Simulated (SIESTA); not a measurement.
HgS under changes of volume

One of the cells (25.047 Å³/atom); the others are scaled copies at fixed shape and fractional positions:

```xyz
2
Lattice="0.0000 2.9259 2.9259 2.9259 0.0000 2.9259 2.9259 2.9259 0.0000" Properties=species:S:1:pos:R:3 pbc="T T T"
Hg    0.0000    0.0000    0.0000
S     4.3888    4.3888    4.3888
```

Measurements of this composition are mostly on another form, of space group No. 152.

| Item | Value |
| --- | --- |
| Program | SIESTA 5.4.2 |
| Functional | LDA-PZ |
| Potentials or basis | PseudoDojo 0.4 standard (LDA files) |
| Basis | DZP (energy shift 0.002 Ry) |
| Grid cutoff | 800 Ry |
| Energy shift | 0.002 Ry |
| k mesh | 8 × 8 × 8 |
| Occupations | fermi-dirac, width 0.05 eV |
| Spin | no spin polarisation |

| volume (Å³/atom) | energy over the lowest point (meV/atom) | pressure (GPa) |
| --- | --- | --- |
| 23.544 | 21.61 | 4.9 |
| 24.045 | 9.15 | 3.1 |
| 24.546 | ? | ? |
| 25.047 | 0.00 | 0.0 |
| 25.548 | 2.22 | -1.4 |
| 26.049 | 8.38 | -2.6 |
| 26.550 | 17.98 | -3.6 |

**Question.** What does the run at 24.546 Å³/atom give?

**Answer.** Energy over the lowest point 2.17 meV/atom; pressure 1.4 GPa.

Worked out: A Birch-Murnaghan fit of order 3 (a polynomial in V^(-2/3)) to the other rows has its minimum at 25.03 Å³/atom with B0 = V·E''(V) = 70 GPa and B' = 4.6. It gives 2.13 meV/atom at 24.546 Å³/atom, against the run's 2.17, and -dE/dV = 1.4 GPa, against 1.4.

Energies are extrapolated to zero smearing.

Caveats: semicore shells carry a single zeta, which can move pressures by several GPa and volumes by a few percent; the basis of atomic orbitals isn't converged, which shifts pressures, moduli and gaps.

Run times: 7 timed runs behind this (LDA-PZ single point; inputs of 2 atoms) took 48 to 59 s of wall time each (median 53 s), on one thread of Intel Xeon at 2.5 GHz (Skylake/Cascade Lake). Launch command of the longest: `siesta HgS.fdf > HgS.out 2>&1`. The hosts were shared with other jobs, which can slow a run.
